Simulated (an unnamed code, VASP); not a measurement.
ZrS2: VASP beside the unnamed code

Contents of INCAR:

```
  PREC = Accurate
  ENCUT = 520
  EDIFF = 1E-6
  ISMEAR = 0
  SIGMA = 0.05
  LREAL = False
  LASPH = True
  NELM = 100
  ALGO = Fast
  ISIF = 2
  LWAVE = False
  LCHARG = False
  GGA = PS
  NBANDS = 19
```

Contents of KPOINTS:

```
Automatic mesh
0
Gamma
  9 9 6
```

POSCAR

```
ZrS2
1.0
    3.6278318689      0.0000000000      0.0000000000
   -1.8139159344      3.1417945591      0.0000000000
    0.0000000000      0.0000000000      5.8856979426
Zr S
1 2
Direct
    0.0000000000      0.0000000000      0.0000000000
    0.3660260527      0.7320521055      0.2710226545
    0.6993593861      0.3987187721      0.7773917549
```

Input for the unnamed code:

```yaml
crystal:
  lattice:
    - [3.6278318689, 0.0, 0.0]
    - [-1.8139159344, 3.1417945591, 0.0]
    - [0.0, 0.0, 5.8856979426]
  atoms:
    - { symbol: Zr, position: [0.0, 0.0, 0.0] }
    - { symbol: S, position: [0.3660260527, 0.7320521055, 0.2710226545] }
    - { symbol: S, position: [0.6993593861, 0.3987187721, 0.7773917549] }
basis:
  ecutwfc: 420
kpoints:
  mp_grid: { grid: [9, 9, 6] }
hamiltonian:
  xc: pbesol
scf:
  occupations: { method: gaussian, width: 0.05 }
output:
  forces: true
  stress: true
  eigenvalues: true
```

Change from the starting cell: all S atoms moved -0.250 Å, as atom 2 towards its neighbour atom 1 (Zr) at 2.549 Å.

Alike in both runs: task single point; functional PBEsol; k mesh 9 × 9 × 6; occupations gaussian, width 0.05 eV; no spin polarisation.

|  | VASP | unnamed code |
| --- | --- | --- |
| version | VASP 6.6.1 | unnamed code |
| potentials or method | VASP PAW PBE potentials, release 64 (Zr_sv, S) | scalar-relativistic, plane waves, PAW |
| plane-wave cutoff (eV) | 520 | 420 |
| valence electrons in the cell | 24 | 24 |

```tsv
	VASP	unnamed code	unnamed code less VASP
gap on the k mesh at the Fermi level (eV)	0.76	0.76	0.000
least direct gap on the mesh (eV)	1.52	1.52	-0.007
pressure (GPa)	2.3	2.2	-0.05
largest component of the traceless stress (GPa)	4.64	4.62	-0.018
rms of the force components (eV/Å)	1.263	1.256	-0.0065
```

Atom by atom the forces differ by 0.010 eV/Å (rms over components).

Caveats: the PAW data sets were made with another functional, which shifts forces and pressure a little (VASP); an odd mesh through Γ misses points on the zone boundary, where band edges often lie; this functional lacks dispersion, which binds the layers, so the pressure and a relaxed spacing across them are unreliable.
